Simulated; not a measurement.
## Relaxing TiPbO3

All numbers below come from DFT PBEsol, scalar-relativistic, plane waves, PAW. Run with 420 eV cutoff, 8×8×6 k-mesh, Gaussian smearing of 0.02 eV, no spin polarisation.

What was changed: biaxial strain in the a-b plane, c and atoms relaxed: +2.0 %.

Spin–orbit coupling is left out, which can shift energies with elements as heavy as these.

Command:

```bash
dft run input.yaml --threads 1 --pin off --max-ram 2560MiB --backend cpu --events-out ev --progress --plain --runs-dir out
```

Input:

```yaml
crystal:
  lattice:
    - [3.9361264951, 0.0, 0.0]
    - [0.0, 3.9361264951, 0.0]
    - [0.0, 0.0, 4.2166601871]
  atoms:
    - { symbol: Ti, position: [0.5, 0.5, 0.5760658349] }
    - { symbol: Pb, position: [0.0, 0.0, 0.1155590952] }
    - { symbol: O, position: [0.0, 0.5, 0.4975795912] }
    - { symbol: O, position: [0.5, 0.0, 0.4975795912] }
    - { symbol: O, position: [0.5, 0.5, 1.0034158976] }
basis:
  ecutwfc: 420
kpoints:
  mp_grid: { grid: [8, 8, 6] }
hamiltonian:
  xc: pbesol
scf:
  occupations: { method: gaussian, width: 0.02 }
output:
  forces: true
  stress: true
  eigenvalues: true
relax:
  adjacent_minimum: "off"
  f_tol: 0.008
  max_steps: 40
  cell: { stress_tol: 0.015, fix: [a, b, gamma] }
```

F is the free energy. Steps run on the plane waves of an earlier cell, but the last one, and at times one on the way, on a freshly chosen basis, so a repeated geometry can differ a little in energy. The held parts of the cell keep their stress, so P needn't end at zero.

Steps:

```tsv
step	F − F(1) (eV)	largest force component (eV/Å)	V (Å³/atom)	P (GPa)
1	0.0000	0.657	13.066	-6.78
2	-0.0352	0.335	12.823	-3.60
3	-0.0431	0.281	12.627	-1.88
4	-0.0439	0.066	12.688	-2.36
5	-0.0442	0.053	12.681	-2.35
6	-0.0456	0.002	12.627	-2.22
7	-0.0398	0.002	12.627	-2.40
8	-0.0408	0.006	12.582	-2.14
9	-0.0408	0.004	12.582	-2.13
10	-0.0399	0.004	12.582	-2.14
11	-0.0400	0.000	12.578	-2.12
12	-0.0399	0.000	12.578	-2.12
```

Relaxed structure:

```yaml
crystal:
  lattice:
    - [3.93613, 0.00000, 0.00000]
    - [0.00000, 3.93613, 0.00000]
    - [0.00000, 0.00000, 4.05909]
  atoms:
    - { symbol: Ti, position: [0.50000, 0.50000, 0.57039] }
    - { symbol: Pb, position: [0.00000, 0.00000, 0.11123] }
    - { symbol: O, position: [0.00000, 0.50000, 0.50016] }
    - { symbol: O, position: [0.50000, 0.00000, 0.50016] }
    - { symbol: O, position: [0.50000, 0.50000, 0.00827] }
```

Symmetry: P4mm, No. 99, tetragonal system. The conventional cell has a = 3.936 Å, b = 3.936 Å, c = 4.059 Å, α = 90.00°, β = 90.00°, γ = 90.00°. Around Ti (site symmetry 4mm) lie 5 O at 1.78 to 1.99 Å. Pb (site symmetry 4mm) has 8 O at 2.52 to 2.81 Å as nearest neighbours. O (site symmetry 2mm) is surrounded by 2 Ti at 1.99 Å. O (site symmetry 4mm) has 1 Ti at 1.78 Å as nearest neighbours.

The run converged. The run took 2.7 min on 1 thread of Intel(R) Xeon(R) Processor @ 2.70GHz, with other jobs on the host, peak memory 0.47 GiB.